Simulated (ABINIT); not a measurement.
The system is Cu3Pt.

```
CELL_PARAMETERS angstrom
3.71000 0.00000 0.00000
0.00000 3.71000 0.00000
0.00000 0.00000 3.71000
ATOMIC_POSITIONS crystal
Pt 0.00000 0.00000 0.00000
Cu 0.50000 0.50000 0.00000
Cu 0.50000 0.00000 0.50000
Cu 0.00000 0.50000 0.50000
```

| Property | Result |
| --- | --- |
| Program | ABINIT 10.8.3 (patched build) |
| Task | single point |
| Functional | PBE |
| Potentials or basis | JTH PAW PBE v2.0 |
| Cutoff | 707 eV |
| k mesh | 7 × 7 × 7 |
| Occupations | fermi-dirac, width 0.05 eV |
| Spin | no spin polarisation |

On this cell: pressure 2.7 GPa; largest force zero by symmetry; band gap on the k mesh none (metal or under the smearing width).

The same run follows on a disturbed copy (atoms moved at random, drawn with an rms of 0.05 Å):

```
Pt Cu
1.0
     3.71000    0.00000    0.00000
     0.00000    3.71000    0.00000
     0.00000    0.00000    3.71000
Pt Cu
1 3
Direct
  0.00871 0.99377 0.99237
  0.50309 0.50431 0.00551
  0.48735 0.00597 0.50376
  0.01087 0.50493 0.52404
```

What changes?

The energy (extrapolated to zero smearing) moves by +22.4 meV/atom; pressure 3.9 GPa; largest force 1.206 eV/Å; band gap on the k mesh none (metal or under the smearing width).

Forces on the atoms (eV/Å):
```
Pt  -0.591  0.480  0.935
Cu   0.224 -0.206  0.170
Cu   0.666 -0.019 -0.263
Cu  -0.299 -0.256 -0.842
```

Stress tensor (GPa, compression positive):
```
 3.55 -0.07 -0.35
-0.07  4.17  0.53
-0.35  0.53  3.95
```

Of two timed runs behind this (PBE single point; inputs of 4 atoms), the shorter took 2.1 min of wall time and the longer 24 min, on one thread of Intel Xeon Platinum 8488C (Sapphire Rapids). Launch command: `abinit run.abi > log 2>&1`. The hosts were shared with other jobs, which can slow a run.
